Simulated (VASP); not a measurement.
SnAs:

```
Sn As
1.0
     0.00000    2.84050    2.84050
     2.84050    0.00000    2.84050
     2.84050    2.84050    0.00000
Sn As
1 1
Direct
  0.00000 0.00000 0.00000
  0.50000 0.50000 0.50000
```

| Quantity | Value |
| --- | --- |
| Program | VASP 6.6.1 |
| Task | relaxation of cell and atoms |
| Functional | PBE |
| Potentials or basis | VASP PAW PBE potentials, release 64 (Sn_d, As) |
| Cutoff | 600 eV |
| k mesh | 10 × 10 × 10 |
| Occupations | gaussian, width 0.03 eV |
| Spin | no spin polarisation |

At the start: pressure 4.9 GPa; volume 22.92 Å³/atom.

Problem. How do energy, volume and symmetry change on relaxing?

Solution. Over 3 steps the energy falls by 22.5 meV/atom and the volume is 24.47 Å³/atom (+6.8 %); space group Fm-3m (No. 225, to 0.05 Å).

The path:
```
step  energy change (eV)  largest force (eV/Å)  pressure (GPa)  volume (Å³)
   1              0.0000                0.0000            4.92        45.84
   2             -0.0336                0.0000           -2.04        50.67
   3             -0.0450                0.0000           -0.05        48.95
```

Final structure:
```cif
data_structure
_symmetry_space_group_name_H-M 'P 1'
_symmetry_Int_Tables_number 1
_cell_length_a 4.1060
_cell_length_b 4.1060
_cell_length_c 4.1060
_cell_angle_alpha 60.000
_cell_angle_beta 60.000
_cell_angle_gamma 60.000
_cell_volume 48.95
loop_
_atom_site_label
_atom_site_type_symbol
_atom_site_fract_x
_atom_site_fract_y
_atom_site_fract_z
_atom_site_occupancy
Sn1 Sn 0.00000 0.00000 0.00000 1
As1 As 0.50000 0.50000 0.50000 1
```

Time and hardware: the PBE cell relaxation behind this (2 atoms in its input) took 55 s on one MPI rank of Intel Xeon Platinum 8259CL (Skylake/Cascade Lake). Launch command: `mpirun -np 1 vasp_std > vasp.out`. The host was shared, so the time is rough.
